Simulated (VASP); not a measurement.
## PdPt under changes of volume

One of the cells (15.419 Å³/atom); the others are scaled copies at fixed shape and fractional positions:

```
Pt Pd
1.0
     1.39256    0.80400    4.59057
    -1.39256    0.80400    4.59057
     0.00000   -1.60799    4.59057
Pt Pd
1 1
Direct
  0.50000 0.50000 0.50000
  0.00000 0.00000 0.00000
```

The cell comes from a database or a generator and needn't be the stable form of this composition.

```yaml
Program: VASP 6.6.1
Functional: PBE
Potentials_or_basis: VASP PAW PBE potentials, release 64 (Pt, Pd)
Cutoff: 520 eV
k_mesh: 11 × 11 × 11
Occupations: fermi-dirac, width 0.05 eV
Spin: no spin polarisation
```

```tsv
volume (Å³/atom)	energy over the lowest point (meV/atom)	pressure (GPa)
14.210	69.99	20.8
14.512	36.88	14.5
14.814	15.07	8.8
15.419	0.00	-0.4
15.721	?	?
16.024	15.55	-7.5
```

Question: What does the run at 15.721 Å³/atom give?

Answer: Energy over the lowest point 4.42 meV/atom; pressure -4.2 GPa.

Worked out: A Birch-Murnaghan fit of order 3 (a polynomial in V^(-2/3)) to the other rows has its minimum at 15.39 Å³/atom with B0 = V·E''(V) = 208 GPa and B' = 5.8 at fixed shape and positions, which overstates the stiffness. It gives 4.43 meV/atom at 15.721 Å³/atom, against the run's 4.42, and -dE/dV = -4.2 GPa, against -4.2.

Energies are extrapolated to zero smearing.

Time and hardware: 6 timed runs behind this (PBE equation of state; inputs of 2 atoms) took 48 to 65 s of wall time each (median 49 s), on one MPI rank of Intel Xeon 6975P-C (Granite Rapids). Launch command: `mpirun -np 1 vasp_std > vasp.out`. The hosts were shared, so the times are rough.
